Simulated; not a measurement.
Runs of the program on GaSb. Symmetry: F-43m, No. 216, cubic system. The conventional cell has a = 6.118 Å, b = 6.118 Å, c = 6.118 Å, α = 90.00°, β = 90.00°, γ = 90.00°. Sb (site symmetry -43m) is surrounded by 4 Ga at 2.65 Å. Ga (site symmetry -43m) has 4 Sb at 2.65 Å as nearest neighbours.

```tsv
task	level	potentials or basis	spin	cell	k mesh	cutoff (eV)	smearing	pressure (GPa)	relaxed volume (Å³/atom)
relaxation of cell and atoms	PBEsol+D4	all-electron LAPW, scalar-relativistic	off	relaxed	8 × 8 × 8	-	fermi-dirac 0.05 eV	0.0	27.84
relaxation of cell and atoms	RPBE	all-electron LAPW, scalar-relativistic	off	relaxed	8 × 8 × 8	-	fermi-dirac 0.05 eV	0.0	31.03
single point	revPBE	all-electron LAPW, scalar-relativistic	off	atoms moved at random, drawn with an rms of 0.05 Å	8 × 8 × 8	295	tetrahedron	(a)	-
band structure	PBEsol	all-electron LAPW, relativistic spinors	SOC, no magnetisation	as given	6 × 6 × 6	278	fermi-dirac 0.05 eV	0.0	-
```

Alike in all rows: basis error allowed 0.001 eV/atom.

Question: Fill in the values left out.

Answer: (a) 3.6.

Caveats: with tetrahedron occupations forces and stress needn't match the slope of the energy (some runs); the k mesh is thin for a metal, which can move the energy by tens of meV per atom (some runs).

Runs at the PBE level aren't shown here.

Wall-clock times with 2 atoms in the input: PBEsol+D4 cell relaxation, 47 s; RPBE cell relaxation, 61 s; PBEsol band structure with spin-orbit coupling, 95 s; revPBE single point, 2.2 min. They ran on one thread of Arm Neoverse V1 or Intel Xeon at 2.7 GHz. Each time covers all that its run computed. The hosts were shared with other jobs. The program was a development build.
